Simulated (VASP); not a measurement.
# MgO2 (Pa-3) in VASP: further runs

One crystal, MgO2, is run at these levels: vdW-DF2, optB86b-vdW, BEEF-vdW, vdW-DF, optB88-vdW; tasks: relaxation of cell and atoms.

All numbers are computed with VASP 6.6.1; they aren't measurements. Logs are shortened: lines on timing, memory, paths and dates and some standing lists are left out, and cuts for length are marked.

### 1 The crystal as given

Symmetry: Pa-3, No. 205, cubic system. The conventional cell has a = 4.829 Å, b = 4.829 Å, c = 4.829 Å, α = 90.00°, β = 90.00°, γ = 90.00°. Mg (site symmetry -3) has 6 O at 2.07 Å as nearest neighbours. O (site symmetry 3) has 1 O at 1.50 Å as nearest neighbours.

The cell is a database's computed one.

### 2 Relaxation of cell and atoms, vdW-DF2

INCAR

```
SYSTEM = MgO2
  PREC = Accurate
  ENCUT = 600
  EDIFF = 1E-7
  ISMEAR = -1
  SIGMA = 0.05
  LREAL = .False.
  LASPH = .True.
  NELM = 80
  ALGO = Fast
  ISIF = 3
  LWAVE = .False.
  LCHARG = .False.
  GGA = ML
  LUSE_VDW = .True.
  AGGAC = 0.0
  ZAB_VDW = -1.8867
  IBRION = 2
  NSW = 40
  EDIFFG = -0.02
```

KPOINTS

```
regular mesh
0
Gamma
  6 6 6
  0 0 0
```

POSCAR

```
MgO2
1.0
    4.8286124700      0.0000000000      0.0000000000
    0.0000000000      4.8286124700      0.0000000000
    0.0000000000      0.0000000000      4.8286124700
Mg O
4 8
Direct
    0.0000000000      0.0000000000      0.0000000000
    0.5000000000      0.0000000000      0.5000000000
    0.5000000000      0.5000000000      0.0000000000
    0.0000000000      0.5000000000      0.5000000000
    0.5894244400      0.9105755600      0.0894244400
    0.9105755600      0.0894244400      0.5894244400
    0.0894244400      0.5894244400      0.9105755600
    0.4105755600      0.4105755600      0.4105755600
    0.5894244400      0.5894244400      0.5894244400
    0.9105755600      0.4105755600      0.0894244400
    0.0894244400      0.9105755600      0.4105755600
    0.4105755600      0.0894244400      0.9105755600
```

Potentials or basis: VASP PAW PBE potentials, release 64 (Mg, O).

Command:

```
$ cat potpaw_PBE.64/Mg/POTCAR potpaw_PBE.64/O/POTCAR > POTCAR
$ mpirun -np 1 vasp_std > vasp.out
```

OUTCAR:

```text
SYSTEM = MgO2
   PREC = Accurate
   ENCUT = 600
   EDIFF = 1E-7
   ISMEAR = -1
   LREAL = .False.
   LASPH = .True.
   NELM = 80
   ISIF = 3
   GGA = ML
   IBRION = 2
   NSW = 40
   EDIFFG = -0.02

 ion  position               nearest neighbor table
   1  0.000  0.000  0.000-   5 2.07   6 2.07   7 2.07  10 2.07  11 2.07  12 2.07   2 3.41   3 3.41
                             4 3.41   2 3.41   4 3.41   3 3.41   4 3.41   4 3.41   2 3.41   3 3.41
   2  0.500  0.000  0.500-   5 2.07   6 2.07   8 2.07   9 2.07  11 2.07  12 2.07   1 3.41   3 3.41
                             4 3.41   1 3.41   3 3.41   3 3.41   4 3.41   3 3.41   1 3.41   4 3.41
   3  0.500  0.500  0.000-   5 2.07   7 2.07   8 2.07   9 2.07  10 2.07  12 2.07   1 3.41   2 3.41
                             4 3.41   2 3.41   4 3.41   1 3.41   2 3.41   2 3.41   1 3.41   4 3.41
   4  0.000  0.500  0.500-   6 2.07   7 2.07   8 2.07   9 2.07  10 2.07  11 2.07   1 3.41   2 3.41
                             3 3.41   1 3.41   3 3.41   1 3.41   2 3.41   1 3.41   2 3.41   3 3.41
   5  0.589  0.911  0.089-  12 1.50   2 2.07   3 2.07   1 2.07
   6  0.911  0.089  0.589-  11 1.50   2 2.07   4 2.07   1 2.07
   7  0.089  0.589  0.911-  10 1.50   3 2.07   4 2.07   1 2.07
   8  0.411  0.411  0.411-   9 1.50   3 2.07   4 2.07   2 2.07
   9  0.589  0.589  0.589-   8 1.50   3 2.07   4 2.07   2 2.07
  10  0.911  0.411  0.089-   7 1.50   3 2.07   4 2.07   1 2.07
  11  0.089  0.911  0.411-   6 1.50   2 2.07   4 2.07   1 2.07
  12  0.411  0.089  0.911-   5 1.50   2 2.07   3 2.07   1 2.07

  LATTYP: Found a simple cubic cell.
 ALAT       =     4.8286124700

  Lattice vectors:

 A1 = (   4.8286124700,   0.0000000000,   0.0000000000)
 A2 = (   0.0000000000,   4.8286124700,   0.0000000000)
 A3 = (   0.0000000000,   0.0000000000,   4.8286124700)

Analysis of symmetry for initial positions (statically):
=====================================================================
 Subroutine PRICEL returns:
 Original cell was already a primitive cell.

 Routine SETGRP: Setting up the symmetry group for a
 simple cubic supercell.

 Subroutine GETGRP returns: Found 24 space group operations
 (whereof  6 operations were pure point group operations)
 out of a pool of 48 trial point group operations.

The static configuration has the point symmetry S_6 .
 The point group associated with its full space group is T_h .

Analysis of symmetry for dynamics (positions and initial velocities):
=====================================================================
 Subroutine PRICEL returns:
 Original cell was already a primitive cell.

 Routine SETGRP: Setting up the symmetry group for a
 simple cubic supercell.

 Subroutine GETGRP returns: Found 24 space group operations
 (whereof  6 operations were pure point group operations)
 out of a pool of 48 trial point group operations.

The dynamic configuration has the point symmetry S_6 .
 The point group associated with its full space group is T_h .

 Subroutine INISYM returns: Found 24 space group operations
 (whereof  6 operations are pure point group operations),
 and found     1 'primitive' translations

----------------------------------------------------------------------------------------

                                     Primitive cell

  volume of cell :     112.5815

  direct lattice vectors                    reciprocal lattice vectors
     4.828612470  0.000000000  0.000000000     0.207098831  0.000000000  0.000000000
     0.000000000  4.828612470  0.000000000     0.000000000  0.207098831  0.000000000
     0.000000000  0.000000000  4.828612470     0.000000000  0.000000000  0.207098831

  length of vectors
     4.828612470  4.828612470  4.828612470     0.207098831  0.207098831  0.207098831

  position of ions in fractional coordinates (direct lattice)
     0.000000000  0.000000000  0.000000000
     0.500000000  0.000000000  0.500000000
     0.500000000  0.500000000  0.000000000
     0.000000000  0.500000000  0.500000000
     0.589424440  0.910575560  0.089424440
     0.910575560  0.089424440  0.589424440
     0.089424440  0.589424440  0.910575560
     0.410575560  0.410575560  0.410575560
     0.589424440  0.589424440  0.589424440
     0.910575560  0.410575560  0.089424440
     0.089424440  0.910575560  0.410575560
     0.410575560  0.089424440  0.910575560

  ion indices of the primitive-cell ions
   primitive index   ion index
                 1           1
                 2           2
                 3           3
                 4           4
                 5           5
                 6           6
                 7           7
                 8           8
                 9           9
                10          10
                11          11
                12          12

----------------------------------------------------------------------------------------

 KPOINTS: regular mesh

Automatic generation of k-mesh.
 Grid dimensions read from file:
 generate k-points for:    6    6    6

 Generating k-lattice:

  Cartesian coordinates                     Fractional coordinates (reciprocal lattice)
     0.034516472  0.000000000  0.000000000     0.166666667  0.000000000  0.000000000
     0.000000000  0.034516472  0.000000000     0.000000000  0.166666667  0.000000000
     0.000000000  0.000000000  0.034516472     0.000000000  0.000000000  0.166666667

  Length of vectors
     0.034516472  0.034516472  0.034516472

  Shift w.r.t. Gamma in fractional coordinates (k-lattice)
     0.000000000  0.000000000  0.000000000

 Subroutine IBZKPT returns following result:
 ===========================================

 Found     24 irreducible k-points:

 Following reciprocal coordinates:
            Coordinates               Weight
  0.000000  0.000000  0.000000      1.000000
  0.166667  0.000000  0.000000      6.000000
  0.333333  0.000000  0.000000      6.000000
  0.500000  0.000000  0.000000      3.000000
  0.166667  0.166667  0.000000     12.000000
  0.333333  0.166667  0.000000     12.000000
[... 16 lines left out ...]
  0.500000  0.500000  0.333333      6.000000
  0.500000  0.500000  0.500000      1.000000
   k-points           NKPTS =     24   k-points in BZ     NKDIM =     24   number of bands    NBANDS=     35
   number of dos      NEDOS =    301   number of ions     NIONS =     12
   total plane-waves  NPLWV =  64000
   dimension x,y,z NGX =    40 NGY =   40 NGZ =   40
   dimension x,y,z NGXF=    80 NGYF=   80 NGZF=   80
   ions per type =               4   8
   NGX,Y,Z   is equivalent  to a cutoff of  13.77, 13.77, 13.77 a.u.
   NGXF,Y,Z  is equivalent  to a cutoff of  27.54, 27.54, 27.54 a.u.
 SYSTEM =  MgO2
   PREC   = accura    normal or accurate (medium, high low for compatibility)
   ISTART =      0    job   : 0-new  1-cont  2-samecut
   ICHARG =      2    charge: 1-file 2-atom 10-const
   ISPIN  =      1    spin polarized calculation?
   LNONCOLLINEAR =      F non collinear calculations
   LSORBIT =      F    spin-orbit coupling
   LASPH  =      T    aspherical Exc in radial PAW
   ENCUT  =  600.0 eV  44.10 Ry    6.64 a.u.   9.64  9.64  9.64*2*pi/ulx,y,z
   NELM   =     80;   NELMIN=  2; NELMDL= -5     # of ELM steps
   EDIFF  = 0.1E-06   stopping-criterion for ELM
   LREAL  =      F    real-space projection
   EDIFFG = -.2E-01   stopping-criterion for IOM
   NSW    =     40    number of steps for IOM
   IBRION =      2    ionic relax: 0-MD 1-quasi-New 2-CG
   NFREE  =      1    steps in history (QN), initial steepest desc. (CG)
   ISIF   =      3    stress and relaxation
   ISYM   =      2    0-nonsym 1-usesym 2-fastsym
   POTIM  = 0.5000    time-step for ionic-motion
   TEBEG  =    0.0;   TEEND  =   0.0 temperature during run
   PSTRESS=    0.0 pullay stress
   NELECT =      56.0000    total number of electrons
   NUPDOWN=      -1.0000    fix difference up-down
   EMIN   =  10.00;   EMAX   =-10.00  energy-range for DOS
   EFERMI =   0.00;   METHOD = LEGACY
   ISMEAR =    -1;   SIGMA  =   0.05  broadening in eV -4-tet -1-fermi 0-gaus
   EFERMI_NEDOS =   21; number of points for ismear=-14 and -15
   IALGO  =     68    algorithm
   IMIX   =      4    mixing-type and parameters
     AMIX     =   0.40;   BMIX     =  1.00
     AMIX_MAG =   1.60;   BMIX_MAG =  1.00
  volume/ion in A,a.u.               =       9.38        63.31
  Fermi-wavevector in a.u.,A,eV,Ry     =   1.297125  2.451211 22.892254  1.682533
  Thomas-Fermi vector in A             =   2.428537
   LORBIT       =      0    0 simple, 1 ext, 2 COOP (PROOUT), +10 PAW based schemes
   GGA     = ML    functional components
   LHFCALC =     F    Hartree Fock is set to
   AEXX    =    0.0000 exact exchange contribution
   IVDW_NL    =     1    kernel type
   BPARAM     = 6.3000
   IVDW    =     0    specifies the selected vdW correction
   LEPSILON=     F    determine dielectric tensor
   LRPA    =     F    only Hartree local field effects (RPA)
 conjugate gradient relaxation of ions
 non-spin polarized calculation
 RMM-DIIS sequential band-by-band and
  energy-cutoff  :      600.00
  volume of cell :      112.58
 maximum number of plane-waves:      3840
 NGX is ok and might be reduce to    40
   NGX = 19   NGY = 19   NGZ = 19

--------------------------------------- Ionic step        1  -------------------------------------------

 number of electron      55.9999987 magnetization

 Free energy of the ion-electron system (eV)
  ---------------------------------------------------
  ext. energy  EPLUGINS =         0.00000000
  ---------------------------------------------------
  free energy    TOTEN  =       -48.17043161 eV

  energy without entropy =      -48.17043161  energy(sigma->0) =      -48.17043161

------------------------ aborting loop because EDIFF is reached ----------------------------------------

  FORCE on cell =-STRESS in cart. coord.  units (eV):
  Direction    XX          YY          ZZ          XY          YZ          ZX
  --------------------------------------------------------------------------------------
  -------------------------------------------------------------------------------------
  Total        7.1739247      7.1739247      7.1739247      0.0000000      0.0000000     -0.0000000
  in kB      102.0940293    102.0940293    102.0940293      0.0000000      0.0000000     -0.0000000
  external PRESSURE =     102.0940293 kB  Pullay stress =       0.0000000 kB
[... 273 lines left out ...]
Total vdW correction in eV:     12.3703113

--------------------------------------- Ionic step        7  -------------------------------------------

 number of electron      56.0000015 magnetization

 Free energy of the ion-electron system (eV)
  ---------------------------------------------------
  ext. energy  EPLUGINS =         0.00000000
  ---------------------------------------------------
  free energy    TOTEN  =       -48.44941444 eV

  energy without entropy =      -48.44941444  energy(sigma->0) =      -48.44941444

 E-fermi :   3.2002     XC(G=0): -10.4958

 val. band max:        2.0321481187   @ k =   0.0000   0.0000   0.0000
 cond. band min:       5.5134921523   @ k =   0.3333   0.1667   0.1667
 fundamental gap:      3.4813440336
 Fermi energy:         3.2001889008

 k-point     1 :       0.0000    0.0000    0.0000
  band No.  band energies     occupation
      1     -17.9465      2.00000
      2     -17.1616      2.00000
      3     -17.1616      2.00000
      4     -17.1616      2.00000
      5     -12.5805      2.00000
      6     -12.5805      2.00000
[... 940 lines left out ...]
  FREE ENERGIE OF THE ION-ELECTRON SYSTEM (eV)
  ---------------------------------------------------
  free  energy   TOTEN  =       -48.4494144432 eV

  energy  without entropy=      -48.4494144432  energy(sigma->0) =      -48.44941444

Total vdW correction in eV:     12.3724916

 reached required accuracy - stopping structural energy minimisation
```

Wall time 9.7 min (1 thread of Intel Xeon 6975P-C (Granite Rapids), shared host); peak memory 0.63 GiB.

What came out:

- Free energy: -48.4494 eV
- Relaxed volume: 9.97 Å³/atom
- Relaxed cell: a = 4.928 Å, b = 4.928 Å, c = 4.928 Å, α = 90.00°, β = 90.00°, γ = 90.00°
- Space group after relaxing (to 0.05 Å): Pa-3 (No. 205)
- Energy gained by relaxing: 23.2 meV/atom
- Ionic steps: 7
- Pressure after relaxing: 0.0 GPa
- Band gap on the k mesh: 3.48 eV, indirect (least direct gap 3.58 eV)

The path:
```csv
step,energy change (eV),largest force (eV/Å),pressure (GPa),volume (Å³)
1,0.0000,1.0390,10.21,112.58
2,-0.0846,1.0400,-4.16,122.61
3,-0.2565,0.2898,1.73,117.76
4,-0.2787,0.0229,-0.27,119.92
5,-0.2788,0.0336,-0.20,119.84
6,-0.2789,0.0202,0.12,119.61
7,-0.2790,0.0006,-0.02,119.70
```

Final structure:
```
Mg O
1.0
     4.92826    0.00000    0.00000
     0.00000    4.92826    0.00000
     0.00000    0.00000    4.92826
Mg O
4 8
Direct
  0.00000 0.00000 0.00000
  0.50000 0.00000 0.50000
  0.50000 0.50000 0.00000
  0.00000 0.50000 0.50000
  0.59140 0.90860 0.09140
  0.90860 0.09140 0.59140
  0.09140 0.59140 0.90860
  0.40860 0.40860 0.40860
  0.59140 0.59140 0.59140
  0.90860 0.40860 0.09140
  0.09140 0.90860 0.40860
  0.40860 0.09140 0.90860
```

Caveat: the PAW data sets were made with another functional, which shifts forces and pressure a little. A k mesh can miss the band edges.

(Part 1 of 3 ends here.)
